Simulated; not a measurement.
# EuRhGe3

Level of theory: DFT, PBE, scalar-relativistic, collinear spin; plane waves to 420 eV with PAW datasets, Γ-centred 10×10×10 mesh, 0.05 eV Gaussian smearing. The datasets are the program's generated set soft_2.

```yaml
crystal:
  lattice:
    - [-2.21874, 2.21874, 5.06927]
    - [2.21874, -2.21874, 5.06927]
    - [2.21874, 2.21874, -5.06927]
  atoms:
    - { symbol: Eu, position: [0.00246, 0.00246, 0.00000] }
    - { symbol: Ge, position: [0.24453, 0.74453, 0.50000] }
    - { symbol: Ge, position: [0.74453, 0.24453, 0.50000] }
    - { symbol: Ge, position: [0.58574, 0.58574, 0.00000] }
    - { symbol: Rh, position: [0.34854, 0.34854, 0.00000] }
```

The chain of runs began from a structure of the Materials Project database, expanded in volume; all values here are this work's own. Such entries can be computed or ordered models and not known phases.

Magnetic state: ferromagnetic, site spin moments Eu 6.70 μB.

Path: Γ–X–P–N–Γ–M–S | S0–Γ | X–R | G–M, with Γ = (0.000, 0.000, 0.000), X = (0.000, 0.000, 0.500), P = (0.250, 0.250, 0.250), N = (0.000, 0.500, 0.000), M = (0.500, 0.500, -0.500), S = (0.298, 0.702, -0.298), S0 = (-0.298, 0.298, 0.298), R = (-0.096, 0.096, 0.500), G = (0.500, 0.500, -0.096) in reciprocal vectors of the calculation's cell.

Question: Is it a metal or an insulator, and if it has a gap, where are the band edges on this path?

Answer: A metal: bands cross the Fermi level.

Levels between -3 and 5 eV from the Fermi level at the path's named points:
| point | spin | below E_F (eV) | above E_F (eV) |
| --- | --- | --- | --- |
| Γ | up | -2.57 -2.36 -2.21 -1.17 -1.17 -0.47 -0.47 -0.30 -0.30 -0.27 -0.23 -0.21 | 0.91 0.91 1.28 1.35 3.32 4.30 4.30 4.44 4.92 |
| Γ | down | -2.49 -2.35 -2.20 -1.12 -1.12 | 0.64 0.64 1.50 1.59 3.95 4.02 4.02 4.27 4.37 4.48 4.55 4.55 4.93 4.93 |
| X | up | -2.90 -2.86 -2.78 -2.49 -2.11 -1.65 -1.35 -0.35 -0.31 -0.28 -0.28 -0.27 -0.26 -0.23 | 2.48 3.14 3.83 3.96 4.12 4.68 |
| X | down | -2.87 -2.75 -2.72 -2.49 -1.98 -1.63 -1.28 | 2.59 3.12 3.73 4.18 4.28 4.28 4.29 4.39 4.57 4.67 4.73 4.79 |
| P | up | -2.88 -2.88 -2.86 -2.39 -1.84 -1.84 -1.40 -0.32 -0.32 -0.29 -0.27 -0.27 -0.26 -0.20 | 1.79 3.30 3.30 3.99 4.11 4.96 |
| P | down | -2.87 -2.76 -2.76 -2.40 -1.76 -1.76 -1.30 | 1.93 3.30 3.30 4.28 4.29 4.29 4.29 4.40 4.60 4.60 4.77 4.81 |
| N | up | -2.69 -2.19 -1.55 -0.93 -0.58 -0.39 -0.31 -0.28 -0.26 -0.24 -0.18 | 0.39 0.88 1.82 2.10 2.27 3.65 4.10 4.95 |
| N | down | -2.70 -2.14 -1.45 -0.74 | 0.07 0.73 1.94 2.22 2.65 4.03 4.18 4.23 4.27 4.39 4.46 4.49 4.57 |
| M | up | -2.33 -2.22 -2.22 -1.82 -0.33 -0.31 -0.31 -0.26 -0.20 -0.18 -0.18 -0.18 | 1.60 1.60 1.73 2.06 3.18 3.19 3.60 3.60 3.63 |
| M | down | -2.33 -2.13 -2.13 -1.75 -0.07 | 1.97 1.97 2.22 2.29 3.20 3.38 3.60 3.60 3.83 4.11 4.12 4.12 4.47 4.52 4.52 4.93 |
| S and S0 | up | -2.83 -1.85 -1.53 -1.12 -0.45 -0.35 -0.30 -0.28 -0.25 -0.23 -0.19 | 0.36 1.24 1.82 2.90 3.04 3.22 3.44 3.73 |
| S and S0 | down | -2.83 -1.76 -1.37 -1.02 | 0.21 1.21 1.92 3.08 3.10 3.46 3.70 3.88 4.30 4.39 4.50 4.51 4.54 4.67 4.86 |
| R and G | up | -2.77 -2.32 -1.74 -1.61 -1.04 -0.34 -0.31 -0.28 -0.27 -0.26 -0.25 -0.21 | 2.29 2.91 3.53 3.60 4.21 4.53 |
| R and G | down | -2.71 -2.29 -1.61 -1.59 -0.93 | 2.46 2.94 3.48 3.71 4.25 4.26 4.29 4.40 4.40 4.63 4.68 4.92 |

Without a U the 4f levels of Eu lie too near the Fermi level, so their share of the states there, and what hangs on it, is overstated. No spin–orbit coupling, a notable omission for heavy elements. The run wasn't fully tested for a lower electronic state. Site moments are of spin, integrated over atomic spheres.

Run time: the run behind this (5 atoms in its input, 3 SCF iterations) took 3.4 min of wall time on 4 threads of Arm Neoverse V2, with a peak memory of 2.1 GiB. Launch command: `dft run input.yaml --threads 4 --pin off --max-ram 7168MiB --backend cpu --events-out ev --progress --plain --runs-dir out`. The host was shared, so the time is rough. The program was a development build.
